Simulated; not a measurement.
Input and command of a plane-wave DFT calculation:

```yaml
crystal:
  lattice:
    - [3.3851959966, 0.0, 0.0]
    - [-1.6925979983, 2.9316657298, 0.0]
    - [0.0, 0.0, 3.42923596]
  atoms:
    - { symbol: Hf, position: [0.0, 0.0, 0.0] }
    - { symbol: S, position: [0.6666666667, 0.3333333333, 0.5] }
basis:
  ecutwfc: 420
kpoints:
  mp_grid: { grid: [12, 12, 12] }
hamiltonian:
  xc: pbe
scf:
  occupations: { method: gaussian, width: 0.1 }
output:
  forces: true
  stress: true
  eigenvalues: true
  populations: true
magnetization:
  noncollinear: true
  spin_orbit: true
```

```bash
dft run input.yaml --threads 1 --pin off --max-ram 2560MiB --backend cpu --events-out ev --progress --plain --runs-dir out
```

Processor: Intel(R) Xeon(R) Processor @ 2.50GHz (Skylake/Cascade Lake), 1 thread, on a host shared with other jobs.

Q: Estimate time, memory and problem size.

A: About 100 s on 1 thread of Intel(R) Xeon(R) Processor @ 2.50GHz (Skylake/Cascade Lake) (shared host), peak memory 0.65 GiB. It solves 40 bands at 133 k points (the mesh reduced by the symmetry that the task leaves, which can be less than the crystal's) with about 671 plane waves, in 7 SCF iterations.
